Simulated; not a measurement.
## P2W: the effect of Hubbard term

Crystal: P2W.

```
W P
1.0
     1.58245   -5.57995    0.00000
     1.58245    5.57995    0.00000
     0.00000    0.00000    4.97320
W P
2 4
Direct
  0.09314 0.90686 0.50000
  0.90686 0.09314 0.00000
  0.29800 0.70200 0.30030
  0.70200 0.29800 0.80030
  0.42990 0.57010 0.61670
  0.57010 0.42990 0.11670
```

Alike in all runs:

```yaml
Program: an electronic-structure code
Task: projected density of states
Functional: PBEsol
Potentials_or_basis: built-in PAW
Cutoff: 420 eV
Density_cutoff: 1680 eV
k_mesh: 9 × 9 × 6
Occupations: fermi-dirac, width 0.05 eV
Spin: no spin polarisation
Hubbard_projectors: ortho-atomic (the default)
Double_counting: fll (the default)
```

Q: One run gave: pressure -2.1 GPa; largest force 0.31 eV/Å. Which Hubbard term did it use?
A. none
B. W d U = 6 eV
C. W d U = 4 eV
D. W d U = 2 eV
E. W d U = 3 eV

A: E.

```tsv
Hubbard term	pressure (GPa)	largest force (eV/Å)
none	-2.1	0.19
W d U = 1 eV	-2.2	0.22
W d U = 2 eV	-2.2	0.26
W d U = 3 eV	-2.1	0.31
W d U = 4 eV	-1.9	0.37
W d U = 5 eV	-1.4	0.44
W d U = 6 eV	-0.8	0.52
W d U = 8 eV	1.6	0.69
```

Caveats: the PAW data sets come from PBE, with cores solved anew for the run's functional, which leaves a small shift of forces and pressure; the density of states is complete only up to the lowest level of the last band computed; U without spin polarisation on a metal has little footing (some runs); the U is typed as a test and isn't derived for this compound (some runs).

Not every run made on this cell is shown here.

Run times: 8 timed runs behind this (inputs of 6 atoms) needed 60 to 71 s of wall time each (median 68 s), on 2 threads of Arm Neoverse V2. Launch command: `dft run input.yaml --threads 2 --pin off --max-ram 5632MiB --backend cpu --events-out ev --progress --plain --runs-dir out`. The hosts were shared with other jobs. The program was a development build.
